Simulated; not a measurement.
**La2SeO2, one cell by several methods**

```
La Se O
1.0
     4.07000    0.00000    0.00000
    -2.03500    3.52472    0.00000
     0.00000    0.00000    7.12400
La Se O
2 1 2
Direct
  0.33333 0.66667 0.29000
  0.66667 0.33333 0.71000
  0.00000 0.00000 0.00000
  0.33333 0.66667 0.62000
  0.66667 0.33333 0.38000
```

Atom numbers follow the list: La1, La2, Se3, O4, O5.

The cell is COD entry 2310832, as deposited and not checked against the literature; nothing was relaxed.

Spin–orbit coupling is left out, though it moves levels of the heavy atoms by tenths of an eV or more.

All numbers are computed: DFT, PBE, PAW with the program's default frozen-core files, scalar-relativistic; DFT, PBE, all-electron PAW with datasets made for the crystal, scalar-relativistic; DFT, PBE, all-electron LAPW, scalar-relativistic.

For PAW: a Γ-centred 6×6×3 k mesh, Fermi–Dirac smearing of 0.03 eV, cutoff 420 eV, no spin polarisation. The crystal-made all-electron datasets (AE datasets) take a cutoff of 360 eV at this cell. LAPW targets a basis error of 0.5 meV/atom. The runs share mesh, smearing and spin set-up. Plane-wave (PAW) pressures include the program's estimate of the Pulay term.

Stress and pressure are positive in compression.

Levels count from the top of the valence band.

```
                      quantity     PAW  AE datasets    LAPW
                pressure (GPa)    2.89         2.91    2.91
               stress xx (GPa)    2.67         2.69    2.69
               stress zz (GPa)    3.33         3.35    3.35
        force on La1, z (eV/Å)  -0.326       -0.326  -0.326
         force on O4, z (eV/Å)   0.252        0.252   0.252
                 band gap (eV)   2.411        2.414   2.414
highest filled level at L (eV)  -0.716       -0.716  -0.716
  lowest empty level at L (eV)   2.989        2.992   2.992
highest filled level at Γ (eV)  -0.116       -0.116  -0.116
  lowest empty level at Γ (eV)   2.411        2.414   2.414
```

PAW's pressure differs from the LAPW value by -0.02 GPa. Datasets made for the crystal and LAPW share parts of one code, so their agreement isn't an independent check.

Timing: 3 timed runs behind this (inputs of 5 atoms) took 19 to 66 s of wall time each, on 2 threads (processor not recorded). The program was a development build.
